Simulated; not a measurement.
# Structures of AlGaAs2: which is lowest?

Plane-wave DFT with scalar-relativistic PAW potentials, cutoff 420 eV, Γ-centred meshes chosen by cell and gap, Gaussian smearing with energies taken to zero width. Every cell was relaxed (cell and atoms) in a run of its own, within the symmetry of its start. Functional: LDA.

Relaxed structures (starts from databases or built by putting these elements on another compound's sites):
A. P-4m2, 4 atoms in the computed cell, a = 3.974 Å, c = 5.612 Å; sites (symmetry × multiplicity) Al -4m2 × 1, Ga -4m2 × 1, As 2mm. × 2; start: built
B. P3m1, 4 atoms in the computed cell, a = 3.960 Å, c = 6.523 Å; sites (symmetry × multiplicity) Al 3m. × 1, Ga 3m. × 1, As 3m. × 1 + 3m. × 1; start: built
C. R3m, 4 atoms in the computed cell, a = 3.972 Å, c = 19.458 Å; sites (symmetry × multiplicity) Al 3m × 3, Ga 3m × 3, As 3m × 3 + 3m × 3; start: database

Task: Rank them by energy. Could pressure change the order?

Result:
```tsv
structure	group	E − E(lowest) (meV/atom)	V (Å³/atom)	gap on mesh (eV)
C	R3m	0.0	22.15	0.86
A	P-4m2	1.7	22.15	1.02
B	P3m1	7.7	22.15	0.73
```

C and A are level within the 2 meV/atom that separate runs leave open. The two lowest differ in volume by under 3 %, too little for a first-order estimate of what pressure does to that pair (other pairs aren't weighed here). Other structures may lie lower than all of these, and vibrations aren't counted.

Time and hardware: 3 timed runs behind this (LDA cell relaxation; inputs of 4 atoms) needed 26 s to 1.8 min of wall time each, on 1 to 2 threads of various AMD EPYC, Arm Neoverse and Intel Xeon processors. Launch command of the longest: `dft run input.yaml --threads 2 --pin off --max-ram 6144MiB --backend cpu --events-out ev --progress --plain --runs-dir out`. The hosts were shared with other jobs. The program was a development build.
